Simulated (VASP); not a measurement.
# ZrSe2 (P-3m1) in VASP: single point with PBE0

Aim: the single point of ZrSe2 with PBE0.

All numbers are computed with VASP 6.6.1; they aren't measurements. Logs are shortened: lines on timing, memory, paths and dates and some standing lists are left out, and cuts for length are marked.

**1. The cell of the first run**

The structure is trigonal, space group P-3m1 (No. 164). Conventional cell: a = 3.811 Å, b = 3.811 Å, c = 6.400 Å, α = 90.00°, β = 90.00°, γ = 120.00°. Zr (site symmetry -3m) has 6 Se at 2.69 Å within 3.6 Å. Within 3.6 Å of Se (site symmetry 3m) lie 3 Zr at 2.69 Å.

**2. Single point, PBE0**

The input, POSCAR:

```
ZrSe2
1.0
    3.8111525102      0.0000000000      0.0000000000
   -1.9055762551      3.3005548915      0.0000000000
    0.0000000000      0.0000000000      6.3999068900
Zr Se
1 2
Direct
    0.0000000000      0.0000000000      0.0000000000
    0.6666666667      0.3333333333      0.7575126163
    0.3333333333      0.6666666667      0.2424873837
```

The input, INCAR.step1:

```
  PREC = Accurate
  ENCUT = 400
  EDIFF = 1E-5
  ISMEAR = 0
  SIGMA = 0.02
  LREAL = False
  LASPH = True
  NELM = 120
  ALGO = Normal
  ISIF = 2
  LWAVE = True
  NBANDS = 19
  GGA = PE
  GGA_COMPAT = False
  LUSENCCL = False
```

The input, INCAR.step2:

```
  PREC = Accurate
  ENCUT = 400
  EDIFF = 1E-6
  ISMEAR = 0
  SIGMA = 0.02
  LREAL = False
  LASPH = True
  NELM = 120
  ALGO = Normal
  ISIF = 2
  LWAVE = False
  LCHARG = True
  GGA = PE
  LHFCALC = True
  AEXX = 0.25
  PRECFOCK = Normal
  LELF = True
  LVHAR = True
  NBANDS = 19
  ISTART = 1
  GGA_COMPAT = False
  LUSENCCL = False
```

The input, KPOINTS:

```
regular mesh
0
Gamma
  6 6 4
```

Potentials or basis: VASP PAW PBE potentials, release 64 (Zr_sv, Se).

Command:

```sh
$ cat potpaw_PBE.64/Zr_sv/POTCAR potpaw_PBE.64/Se/POTCAR > POTCAR
$ cp INCAR.step1 INCAR
$ mpirun -np 1 vasp_std > vasp.out
$ cp INCAR.step2 INCAR
$ mpirun -np 1 vasp_std > vasp.out
```

OUTCAR:

```text
PREC = Accurate
   ENCUT = 400
   EDIFF = 1E-6
   ISMEAR = 0
   LREAL = False
   LASPH = True
   NELM = 120
   ISIF = 2
   GGA = PE
   LHFCALC = True
   AEXX = 0.25
   PRECFOCK = Normal
   ISTART = 1

 ion  position               nearest neighbor table
   1  0.000  0.000  0.000-   2 2.69   3 2.69   3 2.69   2 2.69   2 2.69   3 2.69
   2  0.667  0.333  0.758-   1 2.69   1 2.69   1 2.69
   3  0.333  0.667  0.242-   1 2.69   1 2.69   1 2.69

  LATTYP: Found a hexagonal cell.
 ALAT       =     3.8111525102
 C/A-ratio  =     1.6792576190

  Lattice vectors:

 A1 = (   3.8111525102,   0.0000000000,   0.0000000000)
 A2 = (  -1.9055762551,   3.3005548915,   0.0000000000)
 A3 = (   0.0000000000,   0.0000000000,   6.3999068900)

Analysis of symmetry for initial positions (statically):
=====================================================================
 Subroutine PRICEL returns:
 Original cell was already a primitive cell.

 Routine SETGRP: Setting up the symmetry group for a
 hexagonal supercell.

 Subroutine GETGRP returns: Found 12 space group operations
 (whereof 12 operations were pure point group operations)
 out of a pool of 24 trial point group operations.

The static configuration has the point symmetry D_3d.

Analysis of symmetry for dynamics (positions and initial velocities):
=====================================================================
 Subroutine PRICEL returns:
 Original cell was already a primitive cell.

 Routine SETGRP: Setting up the symmetry group for a
 hexagonal supercell.

 Subroutine GETGRP returns: Found 12 space group operations
 (whereof 12 operations were pure point group operations)
 out of a pool of 24 trial point group operations.

The dynamic configuration has the point symmetry D_3d.

 Subroutine INISYM returns: Found 12 space group operations
 (whereof 12 operations are pure point group operations),
 and found     1 'primitive' translations

----------------------------------------------------------------------------------------

                                     Primitive cell

  volume of cell :      80.5039

  direct lattice vectors                    reciprocal lattice vectors
     3.811152510  0.000000000  0.000000000     0.262387820  0.151489679 -0.000000000
    -1.905576255  3.300554892  0.000000000     0.000000000  0.302979357  0.000000000
     0.000000000  0.000000000  6.399906890     0.000000000 -0.000000000  0.156252273

  length of vectors
     3.811152510  3.811152510  6.399906890     0.302979357  0.302979357  0.156252273

  position of ions in fractional coordinates (direct lattice)
     0.000000000  0.000000000  0.000000000
     0.666666667  0.333333333  0.757512616
     0.333333333  0.666666667  0.242487384

  ion indices of the primitive-cell ions
   primitive index   ion index
                 1           1
                 2           2
                 3           3

----------------------------------------------------------------------------------------

 KPOINTS: regular mesh

Automatic generation of k-mesh.
 Grid dimensions read from file:
 generate k-points for:    6    6    4

 Generating k-lattice:

  Cartesian coordinates                     Fractional coordinates (reciprocal lattice)
     0.043731303  0.025248280 -0.000000000     0.166666667  0.000000000  0.000000000
     0.000000000  0.050496560  0.000000000     0.000000000  0.166666667  0.000000000
     0.000000000 -0.000000000  0.039063068     0.000000000  0.000000000  0.250000000

  Length of vectors
     0.050496560  0.050496560  0.039063068

  Shift w.r.t. Gamma in fractional coordinates (k-lattice)
     0.000000000  0.000000000  0.000000000

 Subroutine IBZKPT returns following result:
 ===========================================

 Found     24 irreducible k-points:

 Following reciprocal coordinates:
            Coordinates               Weight
  0.000000  0.000000  0.000000      1.000000
  0.166667  0.000000  0.000000      6.000000
  0.333333  0.000000  0.000000      6.000000
  0.500000  0.000000  0.000000      3.000000
  0.166667  0.166667  0.000000      6.000000
  0.333333  0.166667  0.000000     12.000000
[... 16 lines left out ...]
  0.333333  0.166667  0.500000     12.000000
  0.333333  0.333333  0.500000      2.000000
   k-points           NKPTS =     24   k-points in BZ     NKDIM =    144   number of bands    NBANDS=     19
   number of dos      NEDOS =    301   number of ions     NIONS =      3
   total plane-waves  NPLWV =  32928
   dimension x,y,z NGX =    28 NGY =   28 NGZ =   42
   dimension x,y,z NGXF=    56 NGYF=   56 NGZF=   84
   ions per type =               1   2
   NGX,Y,Z   is equivalent  to a cutoff of  12.21, 12.21, 10.91 a.u.
   NGXF,Y,Z  is equivalent  to a cutoff of  24.43, 24.43, 21.82 a.u.
 SYSTEM =  unknown system
   PREC   = accura    normal or accurate (medium, high low for compatibility)
   ISTART =      1    job   : 0-new  1-cont  2-samecut
   ICHARG =      0    charge: 1-file 2-atom 10-const
   ISPIN  =      1    spin polarized calculation?
   LNONCOLLINEAR =      F non collinear calculations
   LSORBIT =      F    spin-orbit coupling
   LASPH  =      T    aspherical Exc in radial PAW
   ENCUT  =  400.0 eV  29.40 Ry    5.42 a.u.   6.22  6.22 10.44*2*pi/ulx,y,z
   NELM   =    120;   NELMIN=  2; NELMDL=  0     # of ELM steps
   EDIFF  = 0.1E-05   stopping-criterion for ELM
   LREAL  =      F    real-space projection
   EDIFFG = 0.1E-04   stopping-criterion for IOM
   NSW    =      0    number of steps for IOM
   IBRION =     -1    ionic relax: 0-MD 1-quasi-New 2-CG
   NFREE  =      0    steps in history (QN), initial steepest desc. (CG)
   ISIF   =      2    stress and relaxation
   ISYM   =      3    0-nonsym 1-usesym 2-fastsym
   POTIM  = 0.5000    time-step for ionic-motion
   TEBEG  =    0.0;   TEEND  =   0.0 temperature during run
   PSTRESS=    0.0 pullay stress
   NELECT =      24.0000    total number of electrons
   NUPDOWN=      -1.0000    fix difference up-down
   EMIN   =  10.00;   EMAX   =-10.00  energy-range for DOS
   EFERMI =   0.00;   METHOD = LEGACY
   ISMEAR =     0;   SIGMA  =   0.02  broadening in eV -4-tet -1-fermi 0-gaus
   EFERMI_NEDOS =   21; number of points for ismear=-14 and -15
   IALGO  =     38    algorithm
   IMIX   =      1    mixing-type and parameters
     AMIX     =   0.40;   BMIX     =  1.00
     AMIX_MAG =   1.60;   BMIX_MAG =  1.00
  volume/ion in A,a.u.               =      26.83       181.09
  Fermi-wavevector in a.u.,A,eV,Ry     =   1.093636  2.066673 16.273118  1.196040
  Thomas-Fermi vector in A             =   2.229926
   LORBIT       =      0    0 simple, 1 ext, 2 COOP (PROOUT), +10 PAW based schemes
   GGA     = PE    functional components
   LHFCALC =     T    Hartree Fock is set to
   PRECFOCK=normal    Normal, Fast or Accurate (Low or Medium for compatibility)
   ENCUT4O =  -1.0   cutoff for four orbital integrals eV
   NKREDX  =     1    reduce k-point grid by
   NKREDY  =     1    reduce k-point grid by
   NKREDZ  =     1    reduce k-point grid by
   AEXX    =    0.2500 exact exchange contribution
   HFSCREEN=    0.0000 screening length (either q_TF or 0.3 A-1)
   HFSCREENC=   0.0000 screening length for correlation (either q_TF or 0.3 A-1)
   ENCUTFOCK=  -1.0 apply spherical cutoff to Coloumb kernel
   IVDW    =     0    specifies the selected vdW correction
   LEPSILON=     F    determine dielectric tensor
   LRPA    =     F    only Hartree local field effects (RPA)
 non-spin polarized calculation
 Gauss-broadening in eV      SIGMA  =   0.02
  energy-cutoff  :      400.00
  volume of cell :       80.50
 maximum number of plane-waves:      1473
 NGX is ok and might be reduce to    28
  NGX = 20; NGY = 20; NGZ = 32

 number of electron      24.0000002 magnetization

 Free energy of the ion-electron system (eV)
  ---------------------------------------------------
  ext. energy  EPLUGINS =         0.00000000
  ---------------------------------------------------
  free energy    TOTEN  =       -25.40678626 eV

  energy without entropy =      -25.40678626  energy(sigma->0) =      -25.40678626

 E-fermi :   3.1202     XC(G=0):  -7.2913

 val. band max:        2.9889548049   @ k =   0.0000   0.0000   0.0000
 cond. band min:       4.8034497044   @ k =   0.5000   0.0000   0.5000
 fundamental gap:      1.8144948995
 Fermi energy:         3.1201511273

 k-point     1 :       0.0000    0.0000    0.0000
  band No.  band energies     occupation
      1     -50.1115      2.00000
      2     -26.7470      2.00000
      3     -26.6154      2.00000
      4     -26.6154      2.00000
      5     -11.4372      2.00000
      6     -10.1254      2.00000
[... 11 lines left out ...]
     18       9.2690      0.00000
     19       9.6478      0.00000

 k-point     2 :       0.1667    0.0000    0.0000
  band No.  band energies     occupation
      1     -50.1082      2.00000
      2     -26.7355      2.00000
      3     -26.6693      2.00000
      4     -26.6274      2.00000
      5     -11.1699      2.00000
      6     -10.1471      2.00000
[... 11 lines left out ...]
     18      10.6027      0.00000
     19      11.3888      0.00000

 k-point     3 :       0.3333    0.0000    0.0000
  band No.  band energies     occupation
      1     -50.1014      2.00000
      2     -26.7762      2.00000
      3     -26.7115      2.00000
      4     -26.6508      2.00000
      5     -10.5996      2.00000
      6     -10.1631      2.00000
[... 11 lines left out ...]
     18      11.2055      0.00000
     19      11.8845      0.00000

 k-point     4 :       0.5000    0.0000    0.0000
  band No.  band energies     occupation
      1     -50.0980      2.00000
      2     -26.8285      2.00000
      3     -26.6997      2.00000
      4     -26.6624      2.00000
      5     -10.3865      2.00000
      6     -10.0522      2.00000
[... 407 lines left out ...]
     18      12.2358      0.00000
     19      12.5991      0.00000

 k-point    23 :       0.3333    0.1667    0.5000
  band No.  band energies     occupation
      1     -50.0981      2.00000
      2     -26.8004      2.00000
      3     -26.7010      2.00000
      4     -26.6900      2.00000
      5     -10.3478      2.00000
      6     -10.0916      2.00000
[... 11 lines left out ...]
     18      10.9764      0.00000
     19      11.6404      0.00000

 k-point    24 :       0.3333    0.3333    0.5000
  band No.  band energies     occupation
      1     -50.0964      2.00000
      2     -26.7617      2.00000
      3     -26.7617      2.00000
      4     -26.6950      2.00000
      5     -10.1393      2.00000
      6     -10.1393      2.00000
[... 11 lines left out ...]
     18      12.2004      0.00000
     19      12.2005      0.00000

------------------------ aborting loop because EDIFF is reached ----------------------------------------

  FORCE on cell =-STRESS in cart. coord.  units (eV):
  Direction    XX          YY          ZZ          XY          YZ          ZX
  --------------------------------------------------------------------------------------
  -------------------------------------------------------------------------------------
  Total       -0.3072217     -0.3072217      0.1419593      0.0000000      0.0000000      0.0000000
  in kB       -6.1142819     -6.1142819      2.8252548      0.0000000      0.0000000      0.0000000
  external PRESSURE =      -3.1344363 kB  Pullay stress =       0.0000000 kB

 VOLUME and BASIS-vectors are now :
 -----------------------------------------------------------------------------
  energy-cutoff  :      400.00
  volume of cell :       80.50
      direct lattice vectors                 reciprocal lattice vectors
     3.811152510  0.000000000  0.000000000     0.262387820  0.151489679 -0.000000000
    -1.905576255  3.300554892  0.000000000     0.000000000  0.302979357  0.000000000
     0.000000000  0.000000000  6.399906890     0.000000000 -0.000000000  0.156252273

 POSITION                                       TOTAL-FORCE (eV/Angst)
 -----------------------------------------------------------------------------------
      0.00000      0.00000      0.00000        -0.000000      0.000000      0.000000
      1.90558      1.10018      4.84801        -0.000000      0.000000      0.021762
     -0.00000      2.20037      1.55190         0.000000     -0.000000     -0.021762
 -----------------------------------------------------------------------------------
    total drift:                               -0.000000     -0.000000     -0.000000

  FREE ENERGIE OF THE ION-ELECTRON SYSTEM (eV)
  ---------------------------------------------------
  free  energy   TOTEN  =       -25.4067862590 eV

  energy  without entropy=      -25.4067862590  energy(sigma->0) =      -25.40678626
```

It took 60 min on 1 × NVIDIA H100 80GB with 1 thread of AMD EPYC 7R13 (Zen 3), shared host; peak memory 1.2 GiB.

What came out:

| Quantity | Value |
| --- | --- |
| Free energy | -25.4068 eV |
| Pressure | -0.3 GPa |
| Largest force | 0.022 eV/Å |
| Band gap on the k mesh | 1.81 eV (least direct gap 2.55 eV) |

Forces in eV/Å, atoms in the order of the input:
```
Zr   0.000  0.000  0.000
Se   0.000  0.000  0.022
Se   0.000  0.000 -0.022
```

Levels at points of the mesh, in eV from the valence-band top:
```csv
k point,band 10,band 11,band 12,band 13,band 14,band 15
"(0.00, 0.00, 0.00)",-0.13,0.00,0.00,2.55,2.55,3.18
"(0.50, 0.00, 0.00)",-2.79,-2.19,-1.42,2.00,4.22,4.59
"(0.00, 0.00, 0.50)",-2.03,-0.12,-0.12,2.54,2.54,3.58
"(0.50, 0.00, 0.50)",-2.76,-1.20,-1.18,1.81,4.21,4.58
```

Caveat: the PAW data sets were made with another functional, which shifts forces and pressure a little; this functional lacks dispersion, which binds layers or chains, so the pressure and a relaxed spacing across them are unreliable. A k mesh can miss the band edges.
